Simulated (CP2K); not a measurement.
Sn2Pt under changes of volume

One of the cells (22.102 Å³/atom); the others are scaled copies at fixed shape and fractional positions:

```
Pt Sn
1.0
     4.54316    0.00000    0.00000
     2.27158    3.93449    0.00000
     2.27158    1.31150    3.70948
Pt Sn
1 2
Cartesian
  0.0000 0.0000 0.0000
  6.8147 3.9345 2.7821
  2.2716 1.3115 0.9274
```

```yaml
Program: CP2K 2026.2
Functional: LDA
Potentials_or_basis: GTH_POTENTIALS Pt GTH-PADE-q18, Sn GTH-PADE-q4; TZVP-MOLOPT-PBE-GTH basis
Density_cutoff: 6123 eV
k_mesh: 7 × 7 × 7
Occupations: fermi-dirac, width 0.0259 eV
Spin: no spin polarisation
```

| volume (Å³/atom) | energy over the lowest point (meV/atom) | pressure (GPa) |
| --- | --- | --- |
| 20.776 | ? | ? |
| 21.218 | 0.00 | -0.8 |
| 21.660 | 5.55 | -3.3 |
| 22.102 | 17.92 | -5.6 |
| 22.544 | 36.46 | -7.7 |
| 22.986 | 60.40 | -9.6 |
| 23.428 | 89.12 | -11.2 |

Question: What does the run at 20.776 Å³/atom give?

Answer: Energy over the lowest point 1.86 meV/atom; pressure 2.1 GPa.

Worked out: A Birch-Murnaghan fit of order 3 (a polynomial in V^(-2/3)) to the other rows has its minimum at 21.12 Å³/atom, just outside them, with B0 = V·E''(V) = 138 GPa and B' = 4.7. It gives 2.24 meV/atom at 20.776 Å³/atom, against the run's 1.86, and -dE/dV = 2.3 GPa, against 2.1.

Energies are extrapolated to zero smearing.

Caveats: the basis of atomic orbitals isn't converged, which shifts pressures, moduli and gaps.

Cost: 7 timed runs behind this (LDA single point; inputs of 3 atoms) needed 27 to 34 s of wall time each (median 29 s), on one thread of Arm Neoverse V2. Launch command: `OMP_NUM_THREADS=1 cp2k.psmp -i sn2pt_eos.inp -o sn2pt_eos.out`. The hosts were shared with other jobs.
